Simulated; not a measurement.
The system is SnPt.

```
Pt Sn
1.0
     4.10140    0.00000    0.00000
    -2.05070    3.55192    0.00000
     0.00000    0.00000    5.44050
Pt Sn
2 2
Direct
  0.00000 0.00000 0.50000
  0.00000 0.00000 0.00000
  0.66667 0.33333 0.75000
  0.33333 0.66667 0.25000
```

```yaml
Program: an electronic-structure code
Task: relaxation of cell and atoms
Functional: RPBE
Dispersion: D3(BJ)
Potentials_or_basis: built-in PAW
Cutoff: "420 eV (not typed: the program's choice for these potentials)"
k_mesh: 8 × 8 × 5
Occupations: fermi-dirac, width 0.05 eV
Spin: no spin polarisation
```

At the start: volume 19.81 Å³/atom.

**Question.** Where does the relaxation end?

**Answer.** It ends after 5 steps and the volume is 17.83 Å³/atom (-10.0 %); space group P6_3/mmc (No. 194, to 0.05 Å).

Step by step:
```
step  energy change (eV)  largest force (eV/Å)  volume (Å³)
   1              0.0000                0.0000        79.26
   2             -0.3765                0.0000        68.29
   3             -0.4783                0.0000        71.98
   4             -0.4832                0.0000        71.32
   5             -0.4766                0.0000        71.32
```

Final structure:
```xyz
4
Lattice="3.9439 0.0000 0.0000 -1.9719 3.4155 0.0000 0.0000 0.0000 5.2945" Properties=species:S:1:pos:R:3 pbc="T T T"
Pt    0.0000    0.0000    2.6472
Pt    0.0000    0.0000    0.0000
Sn    1.9719    1.1385    3.9709
Sn    0.0000    2.2770    1.3236
```

Caveat: the plane-wave basis is chosen anew once the cell has moved, so the energies of steps on either side of that aren't comparable; the volume moved by -10 % from the deposited cell, more than functionals usually miss; pairwise dispersion overbinds metals, which lowers pressure and volume; the PAW data sets come from PBE, with cores solved anew for the run's functional, which leaves a small shift of forces and pressure.

Run time: a run of the RPBE+D3(BJ) cell relaxation behind this (4 atoms in its input) took 15 s of wall time on one thread of Intel Xeon at 2.3 GHz, with a peak memory of 0.43 GiB. The command was `dft run input.yaml --threads 1 --pin off --max-ram 3584MiB --backend cpu --events-out ev --progress --plain --runs-dir out`. The host was shared, so the time is rough. The program was a development build.
